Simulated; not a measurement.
Two states of InFeO$_{3}$

```yaml
crystal:
  lattice:
    - [3.29960, 0.00000, 0.00000]
    - [-3.29960, 5.71508, 0.00000]
    - [0.00000, 0.00000, 12.07473]
  atoms:
    - { symbol: In, position: [0.00000, 0.00000, 0.00000] }
    - { symbol: In, position: [0.00000, 0.50000, 0.00000] }
    - { symbol: In, position: [0.00000, 0.00000, 0.50000] }
    - { symbol: In, position: [0.00000, 0.50000, 0.50000] }
    - { symbol: Fe, position: [0.66667, 0.16667, 0.25000] }
    - { symbol: Fe, position: [0.66667, 0.66666, 0.25000] }
    - { symbol: Fe, position: [0.33333, 0.33333, 0.75000] }
    - { symbol: Fe, position: [0.33333, 0.83334, 0.75000] }
    - { symbol: O, position: [0.66667, 0.16667, 0.08500] }
    - { symbol: O, position: [0.66667, 0.66666, 0.08500] }
    - { symbol: O, position: [0.33333, 0.33333, 0.58500] }
    - { symbol: O, position: [0.33333, 0.83334, 0.58500] }
    - { symbol: O, position: [0.66667, 0.16667, 0.41500] }
    - { symbol: O, position: [0.66667, 0.66666, 0.41500] }
    - { symbol: O, position: [0.33333, 0.33333, 0.91500] }
    - { symbol: O, position: [0.33333, 0.83334, 0.91500] }
    - { symbol: O, position: [0.00000, 0.00000, 0.25000] }
    - { symbol: O, position: [0.00000, 0.50000, 0.25000] }
    - { symbol: O, position: [0.00000, 0.00000, 0.75000] }
    - { symbol: O, position: [0.00000, 0.50000, 0.75000] }
```

Method: PBE, with U_eff = 1.42 eV on Fe d (atomic projectors); PAW, plane waves to 420 eV, 6×3×2 (shifted by 0, 0, 0.5 steps) mesh, methfessel-paxton occupations (width 0.0122 eV), atoms fixed.

State A: Fe5 up, Fe6 down, Fe7 down, Fe8 up (collinear spin). State B: Fe5 up, Fe6 down, Fe7 up, Fe8 down (collinear spin).

**Question.** Compare the two self-consistent states.

**Answer.** State A is lower by 1.1 meV an atom at zero smearing.

```tsv
state	free energy (meV/atom)	largest moment in a small sphere (μB)	net moment (μB/cell)	gap on mesh (eV)	pressure (GPa)	largest force (eV/Å)
A	0.0	3.51	0.00	0.81	12.3	0.60
B	1.1	3.51	0.00	0.87	12.3	0.60
```

Origin: a database entry at a rescaled volume. Caveats: an odd or shifted mesh can miss the band edges, so this level's true gap may be smaller; atoms or cell far from equilibrium; gaps of Fe, Co and Ni magnets come out low on these datasets.

Timing: of two timed runs behind this (inputs of 20 atoms), the shorter took 47 s of wall time and the longer 56 s, on 4 threads (processor not recorded). The program was a development build.
